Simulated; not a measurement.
# AlClO: the cost of one run

Program: an electronic-structure code. Level of theory: DFT PBE+D3(BJ), scalar-relativistic, plane waves, PAW. These are calculated values, not measurements.

### Step 1. The starting structure

Symmetry: Pmmn, No. 59, orthorhombic system. The conventional cell has a = 3.152 Å, b = 3.636 Å, c = 7.855 Å, α = 90.00°, β = 90.00°, γ = 90.00°. Al (site symmetry mm2) is surrounded by 4 O at 1.87 to 1.99 Å and 2 Cl at 2.30 Å. Around Cl (site symmetry mm2) lie 2 Al at 2.30 Å. Around O (site symmetry mm2) lie 4 Al at 1.87 to 1.99 Å.

Structure file:

```cif
data_structure
_symmetry_space_group_name_H-M 'Pmmn:1'
_symmetry_Int_Tables_number 59
_cell_length_a 3.1517
_cell_length_b 3.6359
_cell_length_c 7.8547
_cell_angle_alpha 90.000
_cell_angle_beta 90.000
_cell_angle_gamma 90.000
_cell_volume 90.01
loop_
_atom_site_label
_atom_site_type_symbol
_atom_site_symmetry_multiplicity
_atom_site_Wyckoff_symbol
_atom_site_fract_x
_atom_site_fract_y
_atom_site_fract_z
_atom_site_occupancy
Al1 Al 2 b 0.00000 0.50000 0.10568 1
Cl1 Cl 2 a 0.50000 0.50000 0.31932 1
O1 O 2 a 0.50000 0.50000 0.95003 1
```

This cell was relaxed beforehand with the same method: volume 15.00 Å³/atom, gap on the mesh 5.76 eV.

### Step 2. The reference cell

The reference gives a free energy of -4379.1695 eV, pressure 0.00 GPa, largest force 0.003 eV/Å and gap on the mesh 5.76 eV. It was computed beforehand with the settings of the runs below.

### Step 3. The disturbance

Atom 2 moved 0.45 Å. Displacements in the unstrained cell, with the mean shift removed:

| atom | ux (Å) | uy (Å) | uz (Å) |
| --- | --- | --- | --- |
| Al1 | -0.029 | -0.001 | -0.069 |
| Al2 | 0.145 | 0.004 | 0.346 |
| Cl3 | -0.029 | -0.001 | -0.069 |
| Cl4 | -0.029 | -0.001 | -0.069 |
| O5 | -0.029 | -0.001 | -0.069 |
| O6 | -0.029 | -0.001 | -0.069 |

### Step 4. Single point of the disturbed structure

The input, input.yaml:

```yaml
crystal:
  lattice:
    - [3.1516530146, 0.0, 0.0]
    - [0.0, 3.6358713111, 0.0]
    - [0.0, 0.0, 7.8546865119]
  atoms:
    - { symbol: Al, position: [-0.0091981553, 0.499774462, 0.0968762444] }
    - { symbol: Al, position: [0.5459907764, 0.0011276901, 0.9383465749] }
    - { symbol: Cl, position: [0.4908018447, 0.499774462, 0.3105187998] }
    - { symbol: Cl, position: [-0.0091981553, -0.000225538, 0.6718697906] }
    - { symbol: O, position: [0.4908018447, 0.499774462, 0.9412255353] }
    - { symbol: O, position: [-0.0091981553, -0.000225538, 0.0411630551] }
basis:
  ecutwfc: 420
kpoints:
  mp_grid: { grid: [8, 6, 4] }
hamiltonian:
  xc: pbe
  dispersion: d3bj
scf:
  occupations: { method: gaussian, width: 0.05 }
output:
  forces: true
  stress: true
  eigenvalues: true
```

On the command line:

```sh
dft run input.yaml --threads 1 --pin off --max-ram 2560MiB --backend cpu --events-out ev --progress --plain --runs-dir out
```

What time and memory should one allow on 1 thread of Arm Neoverse V1, shared host?

About 20 s, with a peak of 0.41 GiB.
